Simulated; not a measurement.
# Two-dimensional strain map in Li2O

Method: DFT PBE, scalar-relativistic, plane waves, PAW. Settings: plane waves to 420 eV, k-mesh 8×8×8 (Γ-centred), Gaussian smearing 0.05 eV. No spin polarisation. Energies are free energies at this smearing, counted from the undisturbed cell; pressure is positive in compression.

The starting cell (as given, not relaxed at this level; it stands at 0.4 GPa):

```
Li O
1.0
     0.00000    2.30950    2.30950
     2.30950    0.00000    2.30950
     2.30950    2.30950    0.00000
Li O
2 1
Direct
  0.25000 0.25000 0.25000
  0.75000 0.75000 0.75000
  0.00000 0.00000 0.00000
```

The cell is strained by p along both x and y and by q along z, fractional coordinates fixed. Points are written (p, q).

Energy above the undisturbed cell in meV/atom (a dash: not computed):

| p \ q | -0.030 | -0.015 | 0.000 | 0.015 | 0.030 |
| --- | --- | --- | --- | --- | --- |
| -0.030 | 20.0 | 14.7 | 12.1 | 12.0 | 14.4 |
| -0.015 | 9.8 | 5.3 | 3.3 | 3.7 | 6.5 |
| 0.000 | 5.4 | 1.5 | 0.0 | 0.9 | 4.0 |
| 0.015 | 6.4 | 3.0 | 2.0 | 3.2 | 6.6 |
| 0.030 | 12.3 | 9.3 | 8.6 | 10.1 | 13.7 |

Pressure in GPa:

```
 p \ q  -0.030  -0.015  0.000  0.015  0.030
-0.030     9.2     7.5    5.9    4.4    3.0
-0.015     5.9     4.4    3.0    1.6    0.4
 0.000     3.0     1.6    0.4   -0.8   -1.9
 0.015     0.4    -0.8   -1.9   -2.9   -3.9
 0.030    -1.8    -2.9   -3.9   -4.8   -5.7
```

Gap on the k-mesh in eV:

| p \ q | -0.030 | -0.015 | 0.000 | 0.015 | 0.030 |
| --- | --- | --- | --- | --- | --- |
| -0.030 | 5.17 | 5.10 | 5.04 | 4.98 | 4.92 |
| -0.015 | 5.05 | 5.08 | 5.02 | 4.96 | 4.90 |
| 0.000 | 4.93 | 4.96 | 4.99 | 4.93 | 4.87 |
| 0.015 | 4.83 | 4.85 | 4.88 | 4.90 | 4.83 |
| 0.030 | 4.73 | 4.75 | 4.77 | 4.72 | 4.64 |

Timing: 25 of the runs behind this (PBE single point; inputs of 3 atoms) took 0.71 to 1.9 s of wall time each (median 1.1 s), on one thread of Arm Neoverse V1. Launch command: `dft run input.yaml --threads 1 --pin off --max-ram 2560MiB --backend cpu --events-out ev --progress --plain --runs-dir out`. The hosts were shared, and the program was a development build.
